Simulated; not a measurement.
A plane-wave DFT run (scalar-relativistic PAW potentials unless the input names others): input and command.

```yaml
crystal:
  lattice:
    - [0.0, 2.7801105, 2.7801105]
    - [2.8632105, 0.0, 2.7801105]
    - [2.8632105, 2.7801105, 0.0]
  atoms:
    - { symbol: Hg, position: [0.0, 0.0, 0.0] }
    - { symbol: F, position: [0.25, 0.25, 0.25] }
    - { symbol: F, position: [0.75, 0.75, 0.75] }
basis:
  ecutwfc: 420
kpoints:
  Mp_grid: { grid: [8, 8, 8] }
hamiltonian:
  xc: pbe
scf:
  occupations: { method: gaussian, width: 0.02 }
  max_iter: 60
output:
  forces: true
  eigenvalues: true
  stress: true
```

```bash
dft run input.yaml --threads 1 --pin off --max-ram 1331MiB --backend cpu --events-out ev --progress --plain --runs-dir out
```

Q: What is wrong with this input?

A: The program refuses it, because of a misspelt key (the key kpoints.mp_grid typed as Mp_grid). With the key spelt rightly it is accepted.

Abridged log:
```
Error: YAML parse error: error: line 13 column 3: unknown field `Mp_grid`, expected one of mp_grid, list, band_path, initial_grid, further_shifts
  --> <input>:13:3
   |
11 |   ecutwfc: 420
12 | kpoints:
13 |   Mp_grid: { grid: [8, 8, 8] }
   |   ^ unknown field `Mp_grid`, expected one of mp_grid, list, band_path, initial_grid, further_shifts
14 | hamiltonian:
15 |   xc: pbe
   |
```